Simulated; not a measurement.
# LiPd (P-6m2): convergence with k mesh

Aim: find how far k mesh must go before the results for LiPd settle, at PBEsol. This setting moves, with any that are tied to it; all else stays.

All numbers are computed with an electronic-structure code; they aren't measurements. Logs are shortened: lines on timing, memory, paths and dates and some standing lists are left out, and cuts for length are marked.

## (1) The crystal as given

It takes space group P-6m2 (No. 187, hexagonal). The conventional cell has a = 2.767 Å, b = 2.767 Å, c = 4.131 Å, α = 90.00°, β = 90.00°, γ = 120.00°. Around Pd (site symmetry -6m2) lie 6 Li at 2.61 Å and 6 Pd at 2.77 Å. Li (site symmetry -6m2) is surrounded by 6 Pd at 2.61 Å and 6 Li at 2.77 Å.

## (2) With k mesh 3 × 3 × 2

The input, input.yaml:

```yaml
crystal:
  lattice:
    - [2.7673, 0.0, 0.0]
    - [-1.38365, 2.3965520999, 0.0]
    - [0.0, 0.0, 4.1306]
  atoms:
    - { symbol: Pd, position: [0.3333333333, 0.6666666667, 0.5] }
    - { symbol: Li, position: [0.0, 0.0, 0.0] }
hamiltonian:
  xc: pbesol
  pseudopotentials: { kind: paw, level: accurate }
kpoints:
  mp_grid: { grid: [3, 3, 2] }
scf:
  occupations: { method: fermi_dirac, width: 0.05 }
output:
  forces: true
  stress: true
  eigenvalues: true
```

Potentials or basis: built-in PAW earlier set.

Run with:

```sh
dft run input.yaml --threads 2 --pin off --max-ram 5632MiB --backend cpu --events-out ev --progress --plain --runs-dir out
```

Wall time 0.61 s (2 threads of Intel Xeon Platinum 8488C (Sapphire Rapids), shared host); peak memory 0.36 GiB.

What came out:

| Property | Result |
| --- | --- |
| Free energy | -7111.0374 eV |
| Pressure | 4.1 GPa |
| Band gap on the k mesh | none (metal or under the smearing width) |

## (3) With k mesh 4 × 4 × 3

Changes to input.yaml since step 2:

```diff
@@ -12,3 +12,3 @@
 kpoints:
-  mp_grid: { grid: [3, 3, 2] }
+  mp_grid: { grid: [4, 4, 3] }
 scf:
```

Potentials or basis: built-in PAW earlier set.

Run with:

```sh
dft run input.yaml --threads 2 --pin off --max-ram 5632MiB --backend cpu --events-out ev --progress --plain --runs-dir out
```

Wall time 0.64 s (2 threads of Intel Xeon Platinum 8488C (Sapphire Rapids), shared host); peak memory 0.33 GiB.

What came out:

| Quantity | Value |
| --- | --- |
| Free energy | -7111.8788 eV |
| Pressure | -1.4 GPa |
| Band gap on the k mesh | none (metal or under the smearing width) |

## (4) With k mesh 5 × 5 × 3

Changes to input.yaml since step 3:

```diff
@@ -12,3 +12,3 @@
 kpoints:
-  mp_grid: { grid: [4, 4, 3] }
+  mp_grid: { grid: [5, 5, 3] }
 scf:
```

Run with:

```sh
dft run input.yaml --threads 2 --pin off --max-ram 5632MiB --backend cpu --events-out ev --progress --plain --runs-dir out
```

Wall time 0.64 s (2 threads of Intel Xeon Platinum 8488C (Sapphire Rapids), shared host); peak memory 0.36 GiB.

Results:

```
Free energy            : -7111.5897 eV
Pressure               : -1.0 GPa
Band gap on the k mesh : none (metal or under the smearing width)
```

## (5) With k mesh 6 × 6 × 4

Changes to input.yaml since step 4:

```diff
@@ -12,3 +12,3 @@
 kpoints:
-  mp_grid: { grid: [5, 5, 3] }
+  mp_grid: { grid: [6, 6, 4] }
 scf:
```

Run with:

```sh
dft run input.yaml --threads 2 --pin off --max-ram 5632MiB --backend cpu --events-out ev --progress --plain --runs-dir out
```

Run time: 0.99 s. Hardware: 2 threads of Intel Xeon Platinum 8488C (Sapphire Rapids), shared host; peak memory 0.38 GiB.

What came out:

* Free energy: -7111.8360 eV
* Pressure: -2.1 GPa
* Band gap on the k mesh: none (metal or under the smearing width)

## (6) With k mesh 8 × 8 × 5

Changes to input.yaml since step 5:

```diff
@@ -12,3 +12,3 @@
 kpoints:
-  mp_grid: { grid: [6, 6, 4] }
+  mp_grid: { grid: [8, 8, 5] }
 scf:
```

Potentials or basis: built-in PAW earlier set.

Run with:

```sh
dft run input.yaml --threads 2 --pin off --max-ram 5632MiB --backend cpu --events-out ev --progress --plain --runs-dir out
```

Wall time 1.4 s (2 threads of Intel Xeon Platinum 8488C (Sapphire Rapids), shared host); peak memory 0.37 GiB.

The run converged. Its results:

| Item | Value |
| --- | --- |
| Free energy | -7111.7539 eV |
| Pressure | -1.6 GPa |
| Band gap on the k mesh | none (metal or under the smearing width) |

## (7) With k mesh 10 × 10 × 6

Changes to input.yaml since step 6:

```diff
@@ -12,3 +12,3 @@
 kpoints:
-  mp_grid: { grid: [8, 8, 5] }
+  mp_grid: { grid: [10, 10, 6] }
 scf:
```

Run with:

```sh
dft run input.yaml --threads 2 --pin off --max-ram 5632MiB --backend cpu --events-out ev --progress --plain --runs-dir out
```

It took 2.4 s on 2 threads of Intel Xeon Platinum 8488C (Sapphire Rapids), shared host; peak memory 0.43 GiB.

Results (log left out):

```
Free energy            : -7111.7606 eV
Pressure               : -1.6 GPa
Band gap on the k mesh : none (metal or under the smearing width)
```

## (8) With k mesh 12 × 12 × 7

Changes to input.yaml since step 7:

```diff
@@ -12,3 +12,3 @@
 kpoints:
-  mp_grid: { grid: [10, 10, 6] }
+  mp_grid: { grid: [12, 12, 7] }
 scf:
```

Run with:

```sh
dft run input.yaml --threads 2 --pin off --max-ram 5632MiB --backend cpu --events-out ev --progress --plain --runs-dir out
```

Wall time 2.6 s (2 threads of Intel Xeon Platinum 8488C (Sapphire Rapids), shared host); peak memory 0.45 GiB.

It converged, with:

```yaml
Free_energy: -7111.7820 eV
Pressure: -1.7 GPa
Band_gap_on_the_k_mesh: none (metal or under the smearing width)
```

## (9) With k mesh 15 × 15 × 9

Changes to input.yaml since step 8:

```diff
@@ -12,3 +12,3 @@
 kpoints:
-  mp_grid: { grid: [12, 12, 7] }
+  mp_grid: { grid: [15, 15, 9] }
 scf:
```

Potentials or basis: built-in PAW earlier set.

Run with:

```sh
dft run input.yaml --threads 2 --pin off --max-ram 5632MiB --backend cpu --events-out ev --progress --plain --runs-dir out
```

Run time: 4.3 s. Hardware: 2 threads of Intel Xeon Platinum 8488C (Sapphire Rapids), shared host; peak memory 0.51 GiB.

The run converged. Its results:

| Property | Result |
| --- | --- |
| Free energy | -7111.7793 eV |
| Pressure | -1.6 GPa |
| Band gap on the k mesh | none (metal or under the smearing width) |

## (10) With k mesh 18 × 18 × 11

Changes to input.yaml since step 9:

```diff
@@ -12,3 +12,3 @@
 kpoints:
-  mp_grid: { grid: [15, 15, 9] }
+  mp_grid: { grid: [18, 18, 11] }
 scf:
```

Potentials or basis: built-in PAW earlier set.

Run with:

```sh
dft run input.yaml --threads 2 --pin off --max-ram 5632MiB --backend cpu --events-out ev --progress --plain --runs-dir out
```

Log:

```text
Warning: RAYON_NUM_THREADS=2 ignored (pool sized by the plan → 2); use --threads N
Engine: dft, x86_64-unknown-linux-gnu
Pseudopotentials: kind: paw, level: accurate
Pseudopotential: Pd, paw, valence charge 18, recommended cutoff 720 eV (high), Pd.paw
Pseudopotential: Li, paw, valence charge 3, recommended cutoff 780 eV (high), Li.paw
Functional definition: PBEsol
  exchange = pbesol_x
  correlation = pbesol_c
Crystal: 2 atoms, lattice volume = 27.394 Å³
Basis set: ecut = 780 eV, 1375 PW (Γ), exchange–correlation on 64×64×96 points (8 copies of the dense FFT grid, shifted against one another)
Bands: 15, of which v1, the nominal top of the filled ones, is band 11 counted from 1 (10 counted from 0)
Symmetry: 12 space group operations
Space group: P-6m2 (ITA 187), of the structure as read, at distance tolerance 3.0e-5 Å
k-points: 222 of 3564 (time reversal used)
Non-local potential: Pd, projectors of the file, l = 0: 3, l = 1: 3, l = 2: 2, l = 3: 2
Non-local potential: Li, projectors of the file, l = 0: 2, l = 1: 1, l = 2: 2
PAW form: soft (Blöchl's): semilocal exchange-correlation on the pseudo side does not see the compensation charge
PAW frozen core: Pd, regenerated for the run's functional, and the local potential with it (the file was generated under x = pbe(κ = 0.804, μ = 0.2195149727645171), c = pbe(β = 0.06672455060314922))
PAW one-centre angular grid: Pd, 590 points (default); XC on 96 Gauss nodes
PAW one-centre angular grid: Li, 110 points (default); XC on 64 Gauss nodes
Initial density: superposition of atomic densities (chi_scale 0.1, normalization cell, long waves kept (reshape's long-wave potential 0.00 eV rms))
Initial wavefunctions: pseudopotential atomic-orbital guess
Functional: x = pbesol(κ = 0.804, μ = 0.12345679012345678), c = pbesol(β = 0.046)
SCF iter   1: F=—  HF=-7116.032910 eV  |F-HF|=—  |Δ(HF+E_count)|=         —  Δρ=2.46e-1  dr2=2.69e1  ethr=3.10e-3  ⟨swp⟩=5.0  Hψ=16287  notcnv=0
preconditioner: auto → none  [metal: Δε(μ)=0.008 eV  Ē_g=8.653 eV  σ=0.050 eV  W_gap=0.04  n_scr=2 (ndim 8)  ℏωp=23.5 eV  f_vac=0.000  D(μ)=1.07/eV (n_scr^D=8)  sad-step TF]
SCF iter   2: F=—  HF=-7114.022767 eV  |F-HF|=—  |Δ(HF+E_count)|=    2.01e0  Δρ=1.76e-1  dr2=1.43e1  ethr=3.10e-3  ⟨swp⟩=2.4  Hψ=6574  notcnv=0  defer=41
SCF iter   3: F=—  HF=-7111.861752 eV  |F-HF|=—  |Δ(HF+E_count)|=    2.16e0  Δρ=2.82e-2  dr2=4.27e-1  ethr=3.10e-3  ⟨swp⟩=3.4  Hψ=7323  notcnv=0  defer=40
SCF iter   4: F=—  HF=-7111.782237 eV  |F-HF|=—  |Δ(HF+E_count)|=   7.95e-2  Δρ=6.03e-3  dr2=7.58e-3  ethr=2.03e-3  ⟨swp⟩=2.1  Hψ=5650  notcnv=0  defer=43
SCF iter   5: F=—  HF=-7111.781029 eV  |F-HF|=—  |Δ(HF+E_count)|=   1.21e-3  Δρ=1.14e-3  dr2=1.78e-4  ethr=3.61e-5  ⟨swp⟩=2.3  Hψ=4992  notcnv=0  defer=46
SCF iter   6: F=—  HF=-7111.781023 eV  |F-HF|=—  |Δ(HF+E_count)|=   5.88e-6  Δρ=1.64e-4  dr2=1.97e-5  ethr=8.48e-7  ⟨swp⟩=2.5  Hψ=4973  notcnv=0  defer=46
SCF iter   7: F=—  HF=-7111.781020 eV  |F-HF|=—  |Δ(HF+E_count)|=   3.14e-6  Δρ=2.25e-5  dr2=3.08e-7  ethr=9.36e-8  ⟨swp⟩=1.1  Hψ=3315  notcnv=0  defer=46
SCF iter   8: F=-7111.781020 eV  HF=-7111.781020 eV  |F-HF|=5.91e-11  |Δ(HF+E_count)|=   7.05e-8  Δρ=1.83e-6  dr2=4.04e-10  ethr=4.76e-10  ⟨swp⟩=5.9  Hψ=14919  notcnv=0
SCF 1 converged in 8 iterations: F = -7111.781020 eV  dr2 = 4.04e-10
SCF converged after 8 iterations
Free energy (F): -7111.781020 eV
Harris-Foulkes:  -7111.781020 eV  (|F-HF|=5.91e-11)
Internal energy: -7111.773944 eV  (E = F + TS)
E sigma→0 (E₀):  -7111.777482 eV
Entropy (-TS):   -0.007076 eV (-3.538 meV/atom)
Fermi energy:    11.329530 eV
--- Per-component energies (eV) ---
  E_band       = -346.882425
  E_kinetic    = 828.630792
  E_local      = -3944.612908  (includes V_loc(G=0)·N_el)
  E_nonlocal   = 1136.001249
  E_hartree    = 1227.646153
  E_xc         = -261.669720
  E_vxc        = -319.987186  (∫ρ·V_xc dr)
  E_paw        = -3750.646245  (= ΣΔE_a)
  E_vpaw       = -502.206487  (= ΣTr[D̂ρ^β])
  E_aug_tail   = 0.000063  (compensation charges beyond the density's cutoff)
  E_ewald      = -2347.426105
  E_core_change = 0.302776  (= ΣΔE_core)
  E_smearing   = -0.007076  (= −TS)
  E_closure    = -0.000000  (closes the sum)
  Σ components = -7111.781020   (vs F -7111.781020, Δ=0.00e0)
--- Forces (eV/Å), atoms counted from 1 ---
  atom   1  Pd    -0.00000000     0.00000000     0.00000000
  atom   2  Li    -0.00000000    -0.00000000     0.00000000
  max |Σ_I F_I| component: 1.97e-17 eV/Å
--- Stress (GPa, compression-positive) ---
       -2.261902       0.000000      -0.000000
        0.000000      -2.261902      -0.000000
       -0.000000      -0.000000      -0.275291
  P = ⅓ Tr σ = -1.5997 GPa (-15.997 kbar)
--- Band table (eV; the first three rows and the last of 222) ---
  k-point 0: bands = ["-72.6707", "-38.3985", "-38.2710", "-38.2710", "-33.5469", "5.3702", "7.4476", "8.7658", "8.7658", "10.2827", "10.2827", "12.5767", "19.0641", "27.8498", "27.8498"]
  k-point 1: bands = ["-72.6707", "-38.3988", "-38.2710", "-38.2710", "-33.5465", "5.4017", "7.4831", "8.7670", "8.7670", "10.2784", "10.2784", "12.3206", "19.4179", "27.8599", "27.8599"]
  k-point 2: bands = ["-72.6707", "-38.3997", "-38.2710", "-38.2710", "-33.5455", "5.4865", "7.5976", "8.7700", "8.7700", "10.2671", "10.2671", "11.6862", "20.3436", "27.8728", "27.8728"]
  k-point 221: bands = ["-72.6323", "-38.4819", "-38.4806", "-38.3552", "-33.5007", "8.0459", "8.3975", "8.4514", "8.6691", "9.6912", "14.3633", "16.7901", "17.4705", "18.6511", "18.8296"]
```

Run time: 6.9 s. Hardware: 2 threads of Intel Xeon Platinum 8488C (Sapphire Rapids), shared host; peak memory 0.58 GiB.

Results:

```yaml
Free_energy: -7111.7810 eV
Pressure: -1.6 GPa
Band_gap_on_the_k_mesh: none (metal or under the smearing width)
```

## (11) The series at a glance

```csv
k mesh,"energy less the tightest run, at zero smearing (meV/atom)",pressure (GPa),SCF cycles,CPU time (s),peak memory (GiB)
3 × 3 × 2,385.81,4.14,12,1,0.36
4 × 4 × 3,-49.63,-1.42,9,1.1,0.33
5 × 5 × 3,96.95,-1.04,8,1.1,0.36
6 × 6 × 4,-28.29,-2.15,8,1.8,0.38
8 × 8 × 5,14.29,-1.64,9,2.6,0.37
10 × 10 × 6,10.81,-1.62,8,4.5,0.43
12 × 12 × 7,-1.02,-1.69,7,4.9,0.45
15 × 15 × 9,0.81,-1.62,8,8.4,0.51
18 × 18 × 11,0.00,-1.60,8,13,0.58
```

Against the tightest run, the energy stays within 1 meV/atom from 15 × 15 × 9 on; the pressure stays within 0.1 GPa from 8 × 8 × 5 on. Meshes of other sizes hit other points, so gaps and Fermi surfaces needn't settle smoothly. The tightest run that finished is the yardstick and may itself not be fully converged.

Caveats: the PAW data sets come from PBE, with cores solved anew for the run's functional, which leaves a small shift of forces and pressure.
